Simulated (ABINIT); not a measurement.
The system is SiC (Moissanite 3C).

```
Si C
1.0
     0.00000    2.17900    2.17900
     2.17900    0.00000    2.17900
     2.17900    2.17900    0.00000
Si C
1 1
Direct
  0.00000 0.00000 0.00000
  0.75000 0.75000 0.75000
```

Base run:

```yaml
Program: ABINIT 10.8.3 (patched build)
Functional: PBE
Potentials_or_basis: JTH PAW PBE v2.0
Cutoff: 544 eV
k_mesh: 8 × 8 × 8
Occupations: fermi-dirac, width 0.05 eV
Spin: no spin polarisation
```

Its results: band gap on the k mesh 1.36 eV, indirect (least direct gap 4.57 eV); pressure 2.8 GPa.

Task: The run is repeated on the same cell with these changes: k mesh from 8 × 8 × 8 to 4 × 4 × 4. What comes out?

Result: Band gap on the k mesh 1.31 eV, indirect (least direct gap 4.55 eV); pressure 3.2 GPa.

Caveats: some runs use coarse meshes.

A k mesh can miss the band edges.

Cost: of two timed runs behind this (PBE single point; inputs of 2 atoms), the shorter needed 3.5 s of wall time and the longer 6.3 s, on one thread of Arm Neoverse V1. Launch command: `abinit run.abi > log 2>&1`. The hosts were shared with other jobs.
